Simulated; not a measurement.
Spin–orbit splittings in SrCd

```
CELL_PARAMETERS angstrom
4.03563 0.00000 0.00000
0.00000 4.03563 0.00000
0.00000 0.00000 4.03563
ATOMIC_POSITIONS crystal
Sr 0.50000 0.50000 0.50000
Cd 0.00000 0.00000 0.00000
```

Atoms are numbered in the order listed.

Structure from Materials Project entry mp-30496 (possibly hypothetical), not relaxed further.

All numbers are computed: DFT, PBE, all-electron LAPW, scalar-relativistic; DFT, PBE, all-electron LAPW, Dirac equation with spin-orbit coupling.

Sampling and basis: a Γ-centred 9×9×9 k mesh, Fermi–Dirac smearing of 0.05 eV, basis error target 0.5 meV/atom, no spin polarisation.

Levels between -4 and 3 eV, each run counted from its own valence-band top where it has a gap, else its Fermi level. Scalar levels are listed once for both spins; with the coupling every spinor state is counted. Levels near the edges of the range can cross them.

(1) At R (0.500, 0.500, 0.500) the scalar-relativistic levels are -0.82, -0.76 (×3). What are they with spin–orbit coupling?

(2) At X (0.000, 0.500, 0.000) the scalar-relativistic levels are -3.61, -2.41, 1.71, 2.21 (×2). What are they with spin–orbit coupling?

## Answers

(1) -0.88 (×2), -0.82 (×2), -0.71 (×4).

(2) -3.61 (×2), -2.41 (×2), 1.71 (×2), 2.15 (×2), 2.27 (×2).

Time and hardware: of two timed runs behind this (inputs of 2 atoms), the shorter took 7.3 s of wall time and the longer 62 s, on one thread (processor not recorded). The program was a development build.
